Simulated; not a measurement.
# MgTl: one input, then a changed one

Structure from Materials Project entry mp-11498 (possibly hypothetical), not relaxed further.

First run: DFT, PBE, PAW with the program's default frozen-core files, fully relativistic files with spin-orbit coupling.

Command: `dft run input.yaml --threads 1 --pin off --max-ram 2048MiB --backend cpu --events-out ev --progress --plain --runs-dir out` The run took 11 s on 1 thread of Intel(R) Xeon(R) 6975P-C (Granite Rapids), on a shared host.

```yaml
crystal:
  lattice:
    - [3.63780262, 0.0, 0.0]
    - [0.0, 3.63780262, 0.0]
    - [0.0, 0.0, 3.63780262]
  atoms:
    - { symbol: Mg, position: [0.0, 0.0, 0.0] }
    - { symbol: Tl, position: [0.5, 0.5, 0.5] }
kpoints:
  mp_grid: { grid: [11, 11, 11] }
  band_path:
    path:
      - [0.0, 0.0, 0.0]
      - [0.0, 0.5, 0.0]
      - [0.5, 0.5, 0.0]
      - [0.0, 0.0, 0.0]
      - [0.5, 0.5, 0.5]
      - [0.0, 0.5, 0.0]
      - [0.5, 0.5, 0.5]
      - [0.5, 0.5, 0.0]
    npoints: 5
scf:
  occupations: { method: fermi_dirac, width: 0.08 }
hamiltonian:
  xc: pbe
  pseudopotentials: { kind: paw_fr }
output:
  forces: true
  stress: true
  eigenvalues: true
  efg: { contact_densities: true }
magnetization:
  noncollinear: true
  spin_orbit: true
```

Result: converged; pressure 1.07 GPa; 6 SCF iterations.

The input is then changed:

```diff
@@ -23,5 +23,5 @@
   occupations: { method: fermi_dirac, width: 0.08 }
 hamiltonian:
-  xc: pbe
+  xc: r2scan
   pseudopotentials: { kind: paw_fr }
 output:
@@ -30,6 +30,12 @@
   eigenvalues: true
   efg: { contact_densities: true }
+  write_density: true
+  write_potential: true
+  elf: true
+  volumetric_format: npy
 magnetization:
   noncollinear: true
   spin_orbit: true
+basis:
+  ecutwfc: "450 eV"
```

Q: Predict the outcome of the changed run.

A: It converged; pressure -0.76 GPa; 7 SCF iterations.
